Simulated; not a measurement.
## RuN under changes of volume

One of the cells (11.886 Å³/atom); the others are scaled copies at fixed shape and fractional positions:

```
Ru N
1.0
     0.00000    2.28214    2.28214
     2.28214    0.00000    2.28214
     2.28214    2.28214    0.00000
Ru N
1 1
Direct
  0.00000 0.00000 0.00000
  0.25000 0.25000 0.25000
```

The cell comes from a database or a generator and needn't be the stable form of this composition.

* Program: an electronic-structure code
* Functional: PBE
* Potentials or basis: built-in PAW
* Cutoff: 420 eV (not typed: the program's choice for these potentials)
* k mesh: 10 × 10 × 10
* Occupations: fermi-dirac, width 0.05 eV
* Spin: no spin polarisation

| volume (Å³/atom) | energy over the lowest point (meV/atom) | pressure (GPa) |
| --- | --- | --- |
| 11.173 | ? | ? |
| 11.410 | 7.86 | 8.3 |
| 11.648 | 0.00 | 2.4 |
| 11.886 | 0.48 | -2.9 |
| 12.123 | 8.33 | -7.6 |
| 12.361 | 22.77 | -11.8 |
| 12.599 | 43.14 | -15.5 |

Question: What does the run at 11.173 Å³/atom give?

Answer: Energy over the lowest point 24.94 meV/atom; pressure 14.9 GPa.

Worked out: A Birch-Murnaghan fit of order 3 (a polynomial in V^(-2/3)) to the other rows has its minimum at 11.75 Å³/atom with B0 = V·E''(V) = 263 GPa and B' = 4.7. It gives 24.96 meV/atom at 11.173 Å³/atom, against the run's 24.94, and -dE/dV = 14.9 GPa, against 14.9.

Energies are extrapolated to zero smearing.

Time and hardware: 7 timed runs behind this (PBE single point; inputs of 2 atoms) took 0.83 to 1.1 s of wall time each (median 0.85 s), on 2 threads of Arm Neoverse V2. Launch command: `dft run input.yaml --threads 2 --pin off --max-ram 5120MiB --backend cpu --events-out ev --progress --plain --runs-dir out`. The hosts were shared, and the program was a development build.
